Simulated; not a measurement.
Runs of the program on MnPd. Symmetry: Pm-3m, No. 221, cubic system. The conventional cell has a = 3.110 Å, b = 3.110 Å, c = 3.110 Å, α = 90.00°, β = 90.00°, γ = 90.00°. Pd (site symmetry m-3m) has 8 Mn at 2.69 Å as nearest neighbours. Mn (site symmetry m-3m) is surrounded by 8 Pd at 2.69 Å. The cell comes from a database or a generator and needn't be the stable form of this composition.

```tsv
task	level	cell	k mesh	points for each segment of the path	gap on the mesh (eV)	pressure (GPa)	moment (μB)	relaxed volume (Å³/atom)
band structure	revPBE	as given	9 × 9 × 9	14	none	4.5	(a)	-
relaxation of cell and atoms	revPBE+D3(BJ)	relaxed	9 × 9 × 9	-	none	0.0	4.33	14.50
phonons	LDA	as given	7 × 7 × 7	-	none	-	4.49	-
relaxation of cell and atoms	RPBE	relaxed	9 × 9 × 9	-	none	0.0	4.49	(b)
```

Alike in all rows: potentials or basis built-in PAW; spin collinear, ferromagnetic start; cutoff (eV) 420; smearing fermi-dirac 0.05 eV.

Question: Estimate the missing entries.

Answer: (a) 4.39; (b) 15.76.

Caveats: the PAW data sets come from PBE, with cores solved anew for the run's functional, which leaves a small shift of forces and pressure; the plane-wave basis is chosen anew once the cell has moved, so the energies of steps on either side of that aren't comparable (some runs); pairwise dispersion overbinds metals, which lowers pressure and volume (some runs).

A k mesh can miss the band edges, and the runs leave out spin-orbit coupling on Pd.

A gap of «none» marks a metal or a gap under the smearing width.

Wall times: revPBE band structure (2 atoms), 2.6 s; RPBE cell relaxation (2 atoms), 6.3 s; LDA phonon run, 6.3 s; revPBE+D3(BJ) cell relaxation (2 atoms), 8.6 s. They ran on 2 threads of various Arm Neoverse and Intel Xeon processors. Launch command: `dft run input.yaml --threads 2 --pin off --max-ram 5632MiB --backend cpu --events-out ev --progress --plain --runs-dir out`. This isn't a like-for-like benchmark. The hosts were shared with other jobs. The program was a development build.
